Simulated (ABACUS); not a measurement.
# GeSe2 (I-42d) in ABACUS: single point with LDA

Aim: the single point of GeSe2 with LDA.

Everything below comes from runs of ABACUS 3.10.1. Logs are shortened: lines on timing, memory, paths and dates and some standing lists are left out, and cuts for length are marked.

**1. The structure**

Symmetry: I-42d, No. 122, tetragonal system. The conventional cell has a = 5.937 Å, b = 5.937 Å, c = 9.571 Å, α = 90.00°, β = 90.00°, γ = 90.00°. Around Se (site symmetry 2) lie 2 Ge at 2.37 Å. Ge (site symmetry -4) has 4 Se at 2.37 Å as nearest neighbours.

The cell comes from a database or a generator and needn't be the stable form of this composition.

**2. Single point, LDA**

INPUT

```
INPUT_PARAMETERS
suffix              GeSe2
calculation         scf
basis_type          pw
pseudo_dir          ./
symmetry            1
dft_functional      pz
ecutwfc             87
pseudo_rcut         7
nspin               1
nbands              62
ks_solver           dav
smearing_method     fd
smearing_sigma      0.00367493
scf_thr             1e-08
scf_nmax            100
mixing_type         broyden
mixing_beta         0.7
cal_force           1
cal_stress          1
out_chg             1
out_pot             2
out_elf             1
```

STRU

```
ATOMIC_SPECIES
Se 78.9710 Se.upf
Ge 72.6300 Ge.upf

LATTICE_CONSTANT
1.8897261246

LATTICE_VECTORS
-2.9683150457 2.9683150457 4.7856540259
2.9683150457 -2.9683150457 4.7856540259
2.9683150457 2.9683150457 -4.7856540259

ATOMIC_POSITIONS
Direct

Se
0.0
4
0.1129567800 0.1250000000 0.4879567800 1 1 1
0.8750000000 0.3629567800 0.9879567800 1 1 1
0.3750000000 0.8870432200 0.0120432200 1 1 1
0.6370432200 0.6250000000 0.5120432200 1 1 1

Ge
0.0
2
0.0000000000 0.0000000000 0.0000000000 1 1 1
0.7500000000 0.2500000000 0.5000000000 1 1 1
```

KPT

```
K_POINTS
0
Gamma
5 5 5 0 0 0
```

Potentials or basis: PseudoDojo NC SR 0.4.1 LDA standard, plane waves.

The run is started by

```console
$ OMP_NUM_THREADS=1 mpirun -np 4 abacus > log
```

running log:

```text
ABACUS v3.10.1

               Atomic-orbital Based Ab-initio Computation at UStc

 ------------------------------------------------------------------------------------

 READING GENERAL INFORMATION
                           global_out_dir = OUT.GeSe2/
                           global_in_card = INPUT
                               pseudo_dir = ./
                              orbital_dir =
                                    DSIZE = 4
                                    GSIZE = 1

 READING UNITCELL INFORMATION
                                    ntype = 2
                  lattice constant (Bohr) = 1.88973
              lattice constant (Angstrom) = 1

 READING ATOM TYPE 1
                               atom label = Se
                      L=0, number of zeta = 1
                      L=1, number of zeta = 1
                      L=2, number of zeta = 1
             number of atom for this type = 4

 READING ATOM TYPE 2
                               atom label = Ge
                      L=0, number of zeta = 1
                      L=1, number of zeta = 1
                      L=2, number of zeta = 1
             number of atom for this type = 2

                        TOTAL ATOM NUMBER = 6
DIRECT COORDINATES
    atom                   x                   y                   z     mag                  vx                  vy                  vz
taud_Se1            0.1129567800        0.1250000000        0.4879567800  0.0000        0.0000000000        0.0000000000        0.0000000000
taud_Se2            0.8750000000        0.3629567800        0.9879567800  0.0000        0.0000000000        0.0000000000        0.0000000000
taud_Se3            0.3750000000        0.8870432200        0.0120432200  0.0000        0.0000000000        0.0000000000        0.0000000000
taud_Se4            0.6370432200        0.6250000000        0.5120432200  0.0000        0.0000000000        0.0000000000        0.0000000000
taud_Ge1            0.0000000000        0.0000000000        0.0000000000  0.0000        0.0000000000        0.0000000000        0.0000000000
taud_Ge2            0.7500000000        0.2500000000        0.5000000000  0.0000        0.0000000000        0.0000000000        0.0000000000

                          Volume (Bohr^3) = 1138.2
                             Volume (A^3) = 168.663

 Lattice vectors: (Cartesian coordinate: in unit of a_0)
             -2.96832            +2.96832            +4.78565
             +2.96832            -2.96832            +4.78565
             +2.96832            +2.96832            -4.78565
 Reciprocal vectors: (Cartesian coordinate: in unit of 2 pi/a_0)
                   +0           +0.168446           +0.104479
            +0.168446                  +0           +0.104479
            +0.168446           +0.168446                  +0
 The esolver type has been set to : ksdft_pw

                PAO radial cut off (Bohr) = 7

 Read in pseudopotential file is Se.upf
                     pseudopotential type = NC
          exchange-correlation functional = SLAPWNOGXNOGC
                 nonlocal core correction = 1
                        valence electrons = 16
                                     lmax = 2
                           number of zeta = 3
                     number of projectors = 6
                           L of projector = 0
                           L of projector = 0
                           L of projector = 1
                           L of projector = 1
                           L of projector = 2
                           L of projector = 2
 XC functional updated to : pz
          exchange-correlation functional = PZ
                PAO radial cut off (Bohr) = 7

 Read in pseudopotential file is Ge.upf
                     pseudopotential type = NC
          exchange-correlation functional = SLA PW NOGXNOGC
                 nonlocal core correction = 1
                        valence electrons = 14
                                     lmax = 2
                           number of zeta = 3
                     number of projectors = 6
                           L of projector = 0
                           L of projector = 0
                           L of projector = 1
                           L of projector = 1
                           L of projector = 2
                           L of projector = 2
 XC functional updated to : pz
          exchange-correlation functional = PZ
     initial pseudo atomic orbital number = 54

 SETUP THE ELECTRONS NUMBER
            electron number of element Se = 16
      total electron number of element Se = 64
            electron number of element Ge = 14
      total electron number of element Ge = 28
            AUTOSET number of electrons:  = 92
                           occupied bands = 46
                                   NBANDS = 62
                                   NLOCAL = 54

%%%%%%%%%%%%%%%%%%%%%%%%%%%%%%%%%%%%%%%%%%%%%%%%%%%%%%%%%%%%%%%%%%%%%%%%%%%%%%%%%%%%%%%%%%%%%%%%%%%%%%%%%%
 Warning: the number of valence electrons in pseudopotential > 6 for Se: [Ar] 3d10 4s2 4p4
 Warning: the number of valence electrons in pseudopotential > 4 for Ge: [Ar] 3d10 4s2 4p2
 Pseudopotentials with additional electrons can yield (more) accurate outcomes, but may be less efficient.
[... 95 lines left out ...]
                        ROTATION MATRICES = 16
                               nkstot_ibz = 18
K-POINTS REDUCTION ACCORDING TO SYMMETRY
     IBZ    DIRECT_X    DIRECT_Y    DIRECT_Z  WEIGHT  ibz2bz
       1  0.00000000  0.00000000  0.00000000  0.0080       0
       2 -0.20000000  0.00000000  0.20000000  0.0640       1
       3 -0.40000000  0.00000000  0.40000000  0.0640       2
       4 -0.20000000 -0.20000000  0.40000000  0.0640       6
       5  0.40000000  0.20000000  0.40000000  0.1280       7
       6 -0.20000000  0.40000000 -0.20000000  0.1280       8
[... 10 lines left out ...]
      17 -0.40000000  0.40000000  0.40000000  0.0320      63
      18  0.40000000  0.40000000 -0.40000000  0.0160      68

                               nkstot now = 18
[... K-POINTS DIRECT COORDINATES: 18 rows ...]

           k-point number in this process = 18
       minimum distributed K point number = 18
[... stars of the k points ...]

[... K-POINTS CARTESIAN COORDINATES: 18 rows ...]

[... K-POINTS DIRECT COORDINATES: 18 rows ...]

 SETUP PLANE WAVES FOR WAVE FUNCTIONS
     energy cutoff for wavefunc (unit:Ry) = 87
              fft grid for wave functions = [ 72, 72, 72 ]
                    number of plane waves = 19285
                         number of sticks = 1153

 PARALLEL PW FOR WAVE FUNCTIONS
     PROC   COLUMNS(POT)             PW
        1            288           4821
        2            288           4821
        3            288           4821
        4            289           4822
 --------------- sum -------------------
        4           1153          19285

 SETUP NONLOCAL PSEUDOPOTENTIALS IN PLANE WAVE BASIS
 Se non-local projectors:
 projector 1 L=0
 projector 2 L=0
 projector 3 L=1
 projector 4 L=1
 projector 5 L=2
 projector 6 L=2
 Ge non-local projectors:
 projector 1 L=0
 projector 2 L=0
 projector 3 L=1
 projector 4 L=1
 projector 5 L=2
 projector 6 L=2
      TOTAL NUMBER OF NONLOCAL PROJECTORS = 108

 Init Non-Local PseudoPotential table :
 Init Non-Local-Pseudopotential done.

                                     npwx = 3915

 Make real space PAO into reciprocal space.
       max mesh points in Pseudopotential = 701
     dq(describe PAO in reciprocal space) = 0.01
                                    max q = 1124

 number of pseudo atomic orbitals for Se is 3
WARNING: norm of atomic wavefunction # 2 of atomic type Se is 0.999995, renormalized
WARNING: norm of atomic wavefunction # 3 of atomic type Se is 0.999481, renormalized

 number of pseudo atomic orbitals for Ge is 3
WARNING: norm of atomic wavefunction # 2 of atomic type Ge is 0.999925, renormalized
WARNING: norm of atomic wavefunction # 3 of atomic type Ge is 0.995753, renormalized

 -------------------------------------------
 SELF-CONSISTENT
 -------------------------------------------
                                 init_chg = atomic

 PW ALGORITHM --------------- ION=   1  ELEC=   1--------------------------------

 Notice: Threshold on eigenvalues was too large.
 hsover_error=0.92 > DRHO=0.131572
 Origin diag ethr = 0.01
 New diag ethr = 0.000143014

 Density error is 0.132615879136
                          Error Threshold = 0.000143013563162
----------------------------------------------------------
     Energy           Rydberg                 eV
----------------------------------------------------------
 E_KohnSham     -1326.3498278818     -18045.9152005122
 E_Harris       -1326.4859825456     -18047.7676797480
 E_Fermi        0.4713123191         6.4125330771
----------------------------------------------------------
[... 75 lines left out ...]
 Density error is 5.12617670492e-10
                          Error Threshold = 1.12516575542e-11
----------------------------------------------------------
     Energy           Rydberg                 eV
----------------------------------------------------------
 E_KohnSham     -1326.3783347635     -18046.3030565353
 E_KS(sigma->0) -1326.3783347629     -18046.3030565272
 E_Harris       -1326.3782360086     -18046.3017129056
 E_band         -148.6783802859      -2022.8731412987
 E_one_elec     -865.8474377346      -11780.4587518904
 E_Hartree      455.1408954541       6192.5095709979
 E_xc           -276.4440756750      -3761.2146075227
 E_Ewald        -639.2277168069      -8697.1392681041
 E_entropy(-TS) -0.0000000012        -0.0000000162
 E_descf        0.0000000000         0.0000000000
 E_exx          0.0000000000         0.0000000000
 E_Fermi        0.4854888150         6.6054141995
----------------------------------------------------------

 charge density convergence is achieved
 final etot is -18046.303057 eV
 EFERMI = 6.6054141995 eV
The vacuum level is 7.2657408287 eV

 STATE ENERGY(eV) AND OCCUPATIONS    NSPIN == 1
 1/18 kpoint (Cartesian) = 0.0000 0.0000 0.0000 (3901 pws)
       1       -41.5108      0.0160000
       2       -41.5106      0.0160000
       3       -41.5106      0.0160000
       4       -41.5104      0.0160000
       5       -41.5066      0.0160000
       6       -41.5063      0.0160000
[... 374 lines left out ...]
      61        15.2189    3.91468e-76
      62        15.7336    1.32359e-80

[... levels at 12 further k points ...]

------------------------------------------------------------------------------------------
 TOTAL-FORCE (eV/Angstrom)
------------------------------------------------------------------------------------------
                       Se1         0.0000000000        -0.0114716650         0.0000000000
                       Se2        -0.0114716650         0.0000000000         0.0000000000
                       Se3         0.0114716650         0.0000000000         0.0000000000
                       Se4         0.0000000000         0.0114716650         0.0000000000
                       Ge1         0.0000000000         0.0000000000         0.0000000000
                       Ge2         0.0000000000         0.0000000000         0.0000000000
------------------------------------------------------------------------------------------

----------------------------------------------------------------
 TOTAL-STRESS (KBAR)
----------------------------------------------------------------
       -16.8843091469        -0.0000000000        -0.0000000000
        -0.0000000000       -16.8843091469         0.0000000000
         0.0000000000         0.0000000000       -18.2108540510
----------------------------------------------------------------
 TOTAL-PRESSURE: -17.326491 KBAR

 --------------------------------------------
 !FINAL_ETOT_IS -18046.3030565353401471 eV
 --------------------------------------------
```

Wall time 2.7 min (4 MPI ranks of Intel Xeon Platinum 8375C at 2.90GHz (Ice Lake), shared host); peak memory 0.8 GiB.

What came out:

```
Free energy            : -18046.3031 eV
Pressure               : -1.7 GPa
Largest force          : 0.011 eV/Å
Band gap on the k mesh : 1.56 eV, indirect (least direct gap 1.59 eV)
```

Forces on the atoms (eV/Å):
```
Se   0.000 -0.011  0.000
Se  -0.011  0.000  0.000
Se   0.011  0.000  0.000
Se   0.000  0.011  0.000
Ge   0.000  0.000  0.000
Ge   0.000  0.000  0.000
```

Caveat: an odd mesh through Γ misses points on the zone boundary, where band edges often lie.
